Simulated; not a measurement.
# TiPd (P4/mmm): further runs

Runs on TiPd. Level: PBEsol. Tasks: single point.

Program: an electronic-structure code. These are calculated values, not measurements. Logs are shortened: lines on timing, memory, paths and dates and some standing lists are left out, and cuts for length are marked.

**1. Starting point**

Symmetry: P4/mmm, No. 123, tetragonal system. Conventional cell: a = 2.815 Å, b = 2.815 Å, c = 3.866 Å, α = 90.00°, β = 90.00°, γ = 90.00°. Around Pd (site symmetry 4/mmm) lie 8 Ti at 2.77 Å and 4 Pd at 2.81 Å. Ti (site symmetry 4/mmm) is surrounded by 8 Pd at 2.77 Å and 4 Ti at 2.81 Å.

The cell comes from a database or a generator and needn't be the stable form of this composition.

**2. Single point, PBEsol, 14.39 Å³/atom (volume scaled by 0.94)**

File input.yaml:

```yaml
crystal:
  lattice:
    - [2.7572498757, 0.0, 0.0]
    - [0.0, 2.7572498757, 0.0]
    - [0.0, 0.0, 3.7868489491]
  atoms:
    - { symbol: Pd, position: [0.5, 0.5, 0.5] }
    - { symbol: Ti, position: [0.0, 0.0, 0.0] }
kpoints:
  mp_grid: { grid: [9, 9, 7] }
scf:
  occupations: { method: fermi_dirac, width: 0.05 }
hamiltonian:
  xc: pbesol
  pseudopotentials: { kind: all_electron, lapw: { basis_error: 0.0005 } }
output:
  forces: true
  stress: true
  eigenvalues: true
```

Potentials or basis: all-electron LAPW, scalar-relativistic.

The run is started by

```
$ dft run input.yaml --threads 1 --pin off --max-ram 3072MiB --backend cpu --events-out ev --progress --plain --runs-dir out
```

What it wrote:

```text
Warning: RAYON_NUM_THREADS=1 ignored (pool sized by the plan → 1); use --threads N
LAPW: plane waves up to 8.647 Å⁻¹, error target 5.0e-4 eV per atom; small_component_spin mean_spin; Ti in spheres of 1.339 Å, 12 of its electrons in bands, Dirac shells []; Pd in spheres of 1.379 Å, 28 of its electrons in bands, Dirac shells [] (how accurate: hamiltonian.pseudopotentials.lapw.basis_error, Limitations)
Engine: dft, aarch64-unknown-linux-gnu
Pseudopotentials: kind: all_electron
Pseudopotential: Pd, LAPW, valence charge 28, lapw/all_electron/scalar/gaussian/Pd, Koelling and Harmon's equation, gaussian nucleus
Pseudopotential: Ti, LAPW, valence charge 12, lapw/all_electron/scalar/gaussian/Ti, Koelling and Harmon's equation, gaussian nucleus
Functional definition: PBEsol
  exchange = pbesol_x
  correlation = pbesol_c
Crystal: 2 atoms, lattice volume = 28.789 Å³
Basis set: ecut = 284.86283146826 eV, 319 PW (Γ), exchange–correlation at level 2
Bands: 24, of which v1, the nominal top of the filled ones, is band 20 counted from 1 (19 counted from 0)
Symmetry: 16 space group operations
Space group: P4/mmm (ITA 123), of the structure as read, at distance tolerance 3.1e-5 Å
k-points: 60 of 567
Non-local potential: Pd, projectors of the file, none
Non-local potential: Ti, projectors of the file, none
Initial density: superposition of atomic densities (chi_scale 0.1, normalization cell, long waves kept (reshape's long-wave potential 0.00 eV rms))
Initial wavefunctions: plane waves of lowest kinetic energy (no species holds an atomic orbital)
Functional: x = pbesol(κ = 0.804, μ = 0.12345679012345678), c = pbesol(β = 0.046)
iter 1 solved again at ethr=7.10e-2 eV; its pass at ethr=1.00e-1 eV (dr2=2.84e1 eV) is discarded
SCF iter   1: F=—  HF=-160455.831778 eV  |F-HF|=—  |Δ(HF+E_count)|=         —  Δρ=2.08e-1  dr2=2.84e1  ethr=7.10e-2  ⟨swp⟩=2.0  Hψ=9292  notcnv=0
preconditioner: auto → Kerker (q_TF=auto, 2.882 Å⁻¹)  [metal: Δε(μ)=0.048 eV  Ē_g=4.284 eV  σ=0.050 eV  W_gap=0.24  n_scr=14 (ndim 8)  ℏωp=25.9 eV  f_vac=0.000  D(μ)=2.44/eV (n_scr^D=28)]
SCF iter   2: F=—  HF=-160470.657883 eV  |F-HF|=—  |Δ(HF+E_count)|=    1.48e1  Δρ=1.62e-1  dr2=1.53e1  ethr=7.10e-2  ⟨swp⟩=2.8  Hψ=4337  notcnv=0
preconditioner: auto → none  [insulator: Δε(μ)=0.130 eV  Ē_g=18.186 eV  σ=0.050 eV  W_gap=0.56  n_scr=14 (ndim 8)  ℏωp=30.9 eV  f_vac=0.000  D(μ)=0.72/eV (n_scr^D=2)  ε∞_Penn≈3.9]
SCF iter   3: F=—  HF=-160453.664937 eV  |F-HF|=—  |Δ(HF+E_count)|=    1.70e1  Δρ=1.06e-1  dr2=7.10e0  ethr=3.82e-2  ⟨swp⟩=2.0  Hψ=4260  notcnv=0
iter 4 solved again at ethr=3.57e-5 eV; its pass at ethr=1.78e-2 eV (dr2=1.43e-2 eV) is discarded
SCF iter   4: F=—  HF=-160449.213341 eV  |F-HF|=—  |Δ(HF+E_count)|=    4.45e0  Δρ=8.83e-3  dr2=1.42e-2  ethr=3.57e-5  ⟨swp⟩=2.8  Hψ=7513  notcnv=0
SCF iter   5: F=—  HF=-160449.198296 eV  |F-HF|=—  |Δ(HF+E_count)|=         —  Δρ=5.02e-3  dr2=1.29e-2  ethr=3.56e-5  ⟨swp⟩=2.8  Hψ=4622  notcnv=0
the basis was enlarged: its passes take 1.1 MiB over the memory plan, 1 of 1 planned eigensolver slots
SCF iter   6: F=—  HF=-160449.192363 eV  |F-HF|=—  |Δ(HF+E_count)|=   5.93e-3  Δρ=1.81e-3  dr2=6.26e-4  ethr=3.22e-5  ⟨swp⟩=2.0  Hψ=4353  notcnv=0
SCF iter   7: F=—  HF=-160449.192029 eV  |F-HF|=—  |Δ(HF+E_count)|=   3.34e-4  Δρ=7.51e-4  dr2=1.37e-4  ethr=1.57e-6  ⟨swp⟩=2.0  Hψ=4351  notcnv=0
SCF iter   8: F=—  HF=-160449.191993 eV  |F-HF|=—  |Δ(HF+E_count)|=   3.62e-5  Δρ=3.60e-4  dr2=6.77e-5  ethr=3.43e-7  ⟨swp⟩=2.0  Hψ=4351  notcnv=0
SCF iter   9: F=—  HF=-160449.191974 eV  |F-HF|=—  |Δ(HF+E_count)|=   1.85e-5  Δρ=1.44e-4  dr2=1.28e-5  ethr=1.69e-7  ⟨swp⟩=2.0  Hψ=4351  notcnv=0
SCF iter  10: F=—  HF=-160449.191970 eV  |F-HF|=—  |Δ(HF+E_count)|=   3.91e-6  Δρ=1.24e-5  dr2=9.82e-8  ethr=3.21e-8  ⟨swp⟩=2.0  Hψ=4351  notcnv=0
SCF iter  11: F=-160449.191970 eV  HF=-160449.191970 eV  |F-HF|=4.31e-9  |Δ(HF+E_count)|=   2.42e-8  Δρ=1.63e-6  dr2=1.74e-9  ethr=2.45e-10  ⟨swp⟩=2.0  Hψ=4351  notcnv=0
SCF 1 converged in 11 iterations: F = -160449.191970 eV  dr2 = 1.74e-9
SCF converged after 11 iterations
Free energy (F): -160449.191970 eV
Harris-Foulkes:  -160449.191970 eV  (|F-HF|=4.31e-9)
Internal energy: -160449.175172 eV  (E = F + TS)
E sigma→0 (E₀):  -160449.183571 eV
Entropy (-TS):   -0.016799 eV (-8.399 meV/atom)
Fermi energy:    20.054633 eV
--- Per-component energies (eV) ---
  E_band       = -3289.257382
  E_kinetic    = 166649.941198
  E_xc         = -4978.711999
  E_electrostatic = -322120.404370  (all electrons and nuclei)
  E_smearing   = -0.016799  (= −TS)
  E_closure    = 0.000000  (closes the sum)
  E_atoms      = -160436.402818  (free atoms, spherical and without spin; not in F)
  Σ components = -160449.191970   (vs F -160449.191970, Δ=0.00e0)
  Basis errors (estimates in eV, not in F): energy 8.4e-5 per atom: plane waves 6.4e-5 (3.3e-5 summed), levels above the bands 1.7e-26, relativity 1.4e-8, radial functions 2.0e-5, core shells 2.4e-7; eigenvalues (radial functions only) 7.7e-7; not estimated: angular momenta, meshes, grids; target (lapw.basis_error) 5.0e-4; muffin-tin radii Ti 1.339 Å, Pd 1.379 Å
--- Forces (eV/Å), atoms counted from 1 ---
  atom   1  Pd     0.00000000     0.00000000     0.00000000
  atom   2  Ti    -0.00000000     0.00000000     0.00000000
  max |Σ_I F_I| component: 1.97e-31 eV/Å
--- Stress (GPa, compression-positive) ---
        7.214702       0.000000       0.000000
        0.000000       7.214702       0.000000
        0.000000       0.000000       7.343855
  P = ⅓ Tr σ = 7.2578 GPa (72.578 kbar)
--- Band table (eV; the first three rows and the last of 60) ---
  k-point 0: bands = ["-305.6027", "-305.5856", "-305.5856", "-305.5580", "-305.5312", "-65.1726", "-36.6083", "-30.9649", "-30.7764", "-30.7764", "-13.0346", "-12.6370", "-12.6370", "12.4224", "14.2853", "14.4471", "16.9576", "16.9576", "18.1313", "19.5346", "20.7700", "23.0382", "23.0382", "23.3255"]
  k-point 1: bands = ["-305.6027", "-305.5856", "-305.5856", "-305.5580", "-305.5312", "-65.1725", "-36.6092", "-30.9636", "-30.7762", "-30.7762", "-13.0436", "-12.6376", "-12.6376", "12.6754", "14.4167", "14.5031", "17.0108", "17.0108", "18.1448", "19.4077", "20.4238", "22.6626", "22.8027", "22.8027"]
  k-point 2: bands = ["-305.6027", "-305.5856", "-305.5856", "-305.5580", "-305.5312", "-65.1724", "-36.6113", "-30.9605", "-30.7760", "-30.7760", "-13.0640", "-12.6389", "-12.6389", "13.3391", "14.6378", "14.8006", "17.1401", "17.1401", "18.1756", "19.1184", "19.2343", "21.6896", "22.3072", "22.3072"]
  k-point 59: bands = ["-305.6027", "-305.5856", "-305.5856", "-305.5580", "-305.5312", "-65.1376", "-36.4582", "-30.9645", "-30.9640", "-30.9257", "-13.1404", "-13.1393", "-12.9390", "14.6908", "15.5013", "15.5497", "16.9616", "18.2468", "18.4245", "18.8617", "19.6815", "22.2662", "23.9503", "27.2044"]
```

It took 18 s on 1 thread of Arm Neoverse V2, shared host; peak memory 0.39 GiB.

Results:

| Property | Result |
| --- | --- |
| Free energy | -160449.1920 eV |
| Pressure | 7.3 GPa |
| Band gap on the k mesh | none (metal or under the smearing width) |

**3. Single point, PBEsol, 14.70 Å³/atom (volume scaled by 0.96)**

Changes to input.yaml since step 2:

```diff
@@ -2,5 +2,5 @@
   lattice:
-    - [2.7572498757, 0.0, 0.0]
-    - [0.0, 2.7572498757, 0.0]
-    - [0.0, 0.0, 3.7868489491]
+    - [2.7766677681, 0.0, 0.0]
+    - [0.0, 2.7766677681, 0.0]
+    - [0.0, 0.0, 3.8135177781]
   atoms:
```

Potentials or basis: all-electron LAPW, scalar-relativistic.

The run is started by

```
$ dft run input.yaml --threads 1 --pin off --max-ram 3072MiB --backend cpu --events-out ev --progress --plain --runs-dir out
```

Wall time 21 s (1 thread of Arm Neoverse V2, shared host); peak memory 0.39 GiB.

Results (log left out):

```
Free energy            : -160449.2116 eV
Pressure               : 3.1 GPa
Band gap on the k mesh : none (metal or under the smearing width)
```

**4. Single point, PBEsol, 15.01 Å³/atom (volume scaled by 0.98)**

Changes to input.yaml since step 3:

```diff
@@ -2,5 +2,5 @@
   lattice:
-    - [2.7766677681, 0.0, 0.0]
-    - [0.0, 2.7766677681, 0.0]
-    - [0.0, 0.0, 3.8135177781]
+    - [2.7958178061, 0.0, 0.0]
+    - [0.0, 2.7958178061, 0.0]
+    - [0.0, 0.0, 3.8398187318]
   atoms:
```

The run is started by

```
$ dft run input.yaml --threads 1 --pin off --max-ram 3072MiB --backend cpu --events-out ev --progress --plain --runs-dir out
```

Wall time 21 s (1 thread of Arm Neoverse V2, shared host); peak memory 0.39 GiB.

Results (log left out):

* Free energy: -160449.2160 eV
* Pressure: -0.7 GPa
* Band gap on the k mesh: none (metal or under the smearing width)

**5. Single point, PBEsol, 15.31 Å³/atom**

Changes to input.yaml since step 4:

```diff
@@ -2,5 +2,5 @@
   lattice:
-    - [2.7958178061, 0.0, 0.0]
-    - [0.0, 2.7958178061, 0.0]
-    - [0.0, 0.0, 3.8398187318]
+    - [2.81470904, 0.0, 0.0]
+    - [0.0, 2.81470904, 0.0]
+    - [0.0, 0.0, 3.86576424]
   atoms:
```

The run is started by

```
$ dft run input.yaml --threads 1 --pin off --max-ram 3072MiB --backend cpu --events-out ev --progress --plain --runs-dir out
```

Wall time 21 s (1 thread of Arm Neoverse V2, shared host); peak memory 0.39 GiB.

The run converged. Its results:

* Free energy: -160449.2070 eV
* Pressure: -4.0 GPa
* Band gap on the k mesh: none (metal or under the smearing width)

**6. Single point, PBEsol, 15.62 Å³/atom (volume scaled by 1.02)**

Changes to input.yaml since step 5:

```diff
@@ -2,5 +2,5 @@
   lattice:
-    - [2.81470904, 0.0, 0.0]
-    - [0.0, 2.81470904, 0.0]
-    - [0.0, 0.0, 3.86576424]
+    - [2.8333500405, 0.0, 0.0]
+    - [0.0, 2.8333500405, 0.0]
+    - [0.0, 0.0, 3.8913660738]
   atoms:
```

Potentials or basis: all-electron LAPW, scalar-relativistic.

The run is started by

```
$ dft run input.yaml --threads 1 --pin off --max-ram 3072MiB --backend cpu --events-out ev --progress --plain --runs-dir out
```

Wall time 21 s (1 thread of Arm Neoverse V2, shared host); peak memory 0.39 GiB.

The run converged. Its results:

```yaml
Free_energy: -160449.1859 eV
Pressure: -7.0 GPa
Band_gap_on_the_k_mesh: none (metal or under the smearing width)
```

**7. Single point, PBEsol, 15.93 Å³/atom (volume scaled by 1.04)**

Changes to input.yaml since step 6:

```diff
@@ -2,5 +2,5 @@
   lattice:
-    - [2.8333500405, 0.0, 0.0]
-    - [0.0, 2.8333500405, 0.0]
-    - [0.0, 0.0, 3.8913660738]
+    - [2.8517489329, 0.0, 0.0]
+    - [0.0, 2.8517489329, 0.0]
+    - [0.0, 0.0, 3.9166353927]
   atoms:
```

The run is started by

```
$ dft run input.yaml --threads 1 --pin off --max-ram 3072MiB --backend cpu --events-out ev --progress --plain --runs-dir out
```

Wall time 21 s (1 thread of Arm Neoverse V2, shared host); peak memory 0.39 GiB.

It converged, with:

```
Free energy            : -160449.1541 eV
Pressure               : -9.6 GPa
Band gap on the k mesh : none (metal or under the smearing width)
```

**8. Single point, PBEsol, 16.23 Å³/atom (volume scaled by 1.06)**

Changes to input.yaml since step 7:

```diff
@@ -2,5 +2,5 @@
   lattice:
-    - [2.8517489329, 0.0, 0.0]
-    - [0.0, 2.8517489329, 0.0]
-    - [0.0, 0.0, 3.9166353927]
+    - [2.8699134286, 0.0, 0.0]
+    - [0.0, 2.8699134286, 0.0]
+    - [0.0, 0.0, 3.9415827876]
   atoms:
```

The run is started by

```
$ dft run input.yaml --threads 1 --pin off --max-ram 3072MiB --backend cpu --events-out ev --progress --plain --runs-dir out
```

Run time: 21 s. Hardware: 1 thread of Arm Neoverse V2, shared host; peak memory 0.39 GiB.

The run converged. Its results:

```
Free energy            : -160449.1127 eV
Pressure               : -12.0 GPa
Band gap on the k mesh : none (metal or under the smearing width)
```

**9. The reference run**

An earlier run on the cell as given: functional PBEsol; potentials or basis all-electron LAPW, scalar-relativistic; cutoff 253 eV (chosen from the basis error); basis error allowed 0.001 eV/atom; k mesh 9 × 9 × 7; occupations fermi-dirac, width 0.05 eV; no spin polarisation.

* Pressure: -4.0 GPa
* Band gap on the k mesh: none (metal or under the smearing width)
